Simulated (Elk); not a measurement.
## CrN: near-edge spectrum at the N K edge

```
Cr N
1.0
     0.00000    2.07200    2.07200
     2.07200    0.00000    2.07200
     2.07200    2.07200    0.00000
Cr N
1 1
Direct
  0.00000 0.00000 0.00000
  0.50000 0.50000 0.50000
```

Atom numbers follow the list: Cr1, N2.

The cell comes from COD entry 1010974, which wasn't checked; take it as a given geometry.

Runs of this kind can end on a higher state of the open shell or of the magnetic order, so this needn't be the ground state of the method.

These are results of DFT, PBE, all-electron APW+lo, Dirac cores, scalar-relativistic bands (Elk 11.2.3 with local patches), not measurements.

Settings: a Γ-centred 12×12×12 k mesh, Fermi–Dirac smearing of 0.272 eV, R·Kmax = 8 on the mean sphere radius, lmax = 10, spin-polarised from start moments Cr1 up, ending with a cell moment of 2.17 μB; no run of a second program bears this one out, and levels, gaps and moments can depend on Elk's basis and start.

The N 1s shell is put among the bands by a local orbital, and Im ε is summed over dipole transitions between independent particles: no core hole and no many-body shifts, Lorentzian width 0.27 eV, then smoothed by a Gaussian of σ = 0.45 eV. The mean is that of the xx, yy and zz components. Energies count from the threshold (the core level to the lowest empty state), 377 eV on the Kohn–Sham scale; measured edges lie higher. Heights depend on the basis, and the smearing of the occupations adds weight just under the threshold. Peak positions grow less certain, by 1 to 2 eV, past some 12 eV over an onset, and fine ripples come from the finite k mesh.

Intensity scaled to 100 at the maximum of the mean:

```
E − threshold (eV)  mean
              -1.4     4
              -0.6    12
               0.2    26
               0.9    36
               1.7    53
               2.5    62
               3.3    61
               4.1    48
               4.9    27
               5.7    10
               6.5     7
               7.3    11
               8.1    20
               8.9    28
               9.7    33
              10.5    32
              11.3    35
              12.1    72
              12.8   100
              13.6    69
              14.4    29
              15.2    14
              16.0    14
              16.8    21
              17.6    28
```

Question: List the distinct peaks of the mean spectrum (prominence of 5 units or more within this range), on the full energy grid.

Answer: 2.7 eV (62), 12.8 eV (100).

The Elk run behind this (2 atoms in its input) took 15 min of wall time on one thread (processor not recorded).
